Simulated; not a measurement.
# NiSb2: properties at the relaxed cell

An exercise on one series of results from a longer session: the logs are not shown, and one member is left open.

Computed with an electronic-structure code (DFT PBEsol, scalar-relativistic, plane waves, PAW, unless a step's input says otherwise).

### The structure to begin with

The structure is orthorhombic, space group Pnnm (No. 58). Conventional cell: a = 5.150 Å, b = 6.275 Å, c = 3.831 Å, α = 90.00°, β = 90.00°, γ = 90.00°. Ni (site symmetry 2/m) is surrounded by 6 Sb at 2.52 to 2.56 Å. Around Sb (site symmetry m) lie 3 Ni at 2.52 to 2.56 Å and 1 Sb at 2.89 Å.

Structure file:

```
CELL_PARAMETERS angstrom
5.15044 0.00000 0.00000
0.00000 6.27527 0.00000
0.00000 0.00000 3.83116
ATOMIC_POSITIONS crystal
Ni 0.00000 0.00000 0.00000
Ni 0.50000 0.50000 0.50000
Sb 0.22072 0.35782 0.00000
Sb 0.77928 0.64218 0.00000
Sb 0.72072 0.14218 0.50000
Sb 0.27928 0.85782 0.50000
```

It is the result of an earlier relaxation at this level (volume 20.64 Å³/atom; gap on the mesh: none (metal)).

Set-up of the first run:

Input file input.yaml:

```yaml
crystal:
  lattice:
    - [5.0984117461, 0.0, 0.0]
    - [0.0, 6.2118828385, 0.0]
    - [0.0, 0.0, 3.7924604169]
  atoms:
    - { symbol: Ni, position: [0.0, 0.0, 0.0] }
    - { symbol: Ni, position: [0.5, 0.5, 0.5] }
    - { symbol: Sb, position: [0.2207161712, 0.3578192932, 0.0] }
    - { symbol: Sb, position: [0.7792838288, 0.6421807068, 0.0] }
    - { symbol: Sb, position: [0.7207161712, 0.1421807068, 0.5] }
    - { symbol: Sb, position: [0.2792838288, 0.8578192932, 0.5] }
basis:
  ecutwfc: 420
kpoints:
  mp_grid: { grid: [8, 6, 10] }
hamiltonian:
  xc: pbesol
scf:
  occupations: { method: gaussian, width: 0.1 }
output:
  forces: true
  stress: true
  eigenvalues: true
relax:
  adjacent_minimum: "off"
  f_tol: 0.01
  max_steps: 30
  cell: { stress_tol: 0.1, fix: [volume] }
```

Launch:

```sh
> dft run input.yaml --threads 1 --pin off --max-ram 2560MiB --backend cpu --events-out ev --progress --plain --runs-dir out
```

Steps of the session up to this table: The cell scaled to 0.97 of its volume; Point at V/V0 = 1.03; Point at V/V0 = 0.94; Volume × 1.06; The cell scaled to 0.91 of its volume.

One table of the session follows, with a row left open; its other results are not shown here.

It belongs to the step «Energy against volume». 

```
volume (Å³/atom)  energy above the lowest point (meV/atom)  pressure (GPa)
          18.780                                      62.3           11.80
          19.399                                      26.0            7.17
          20.018                                       6.1            3.28
          20.637                                       0.0            0.00
          21.257                                         ?               ?
          21.876                                      20.8           -5.07
```

**Question.** Estimate the row for volume (Å³/atom) = 21.257.

Worked estimate for «energy above the lowest point (meV/atom)». A straight line through the neighbours (20.637, 0.0) and (21.876, 20.8) gives 0.0 + (20.8 − 0.0) × (21.257 − 20.637) / (21.876 − 20.637) = 10.4; a parabola fitted to 3 rows on both sides gives 4.9.

The run gave: energy above the lowest point (meV/atom): 5.5; pressure (GPa): -2.75. In «energy above the lowest point (meV/atom)» the line misses by +4.9 and the parabola by -0.6.

Limits of these values: The final runs have no spin polarisation, so a magnetic state may lie lower.

Wall time of the runs with 6 atoms in the input, where recorded: PBEsol fixed-volume relaxation (4 runs), 3.7 to 4.2 min each; PBEsol cell relaxation, 6.7 min. They ran on one thread of Arm Neoverse V1. Each time covers all that its run computed. The hosts were shared, and the program was a development build.
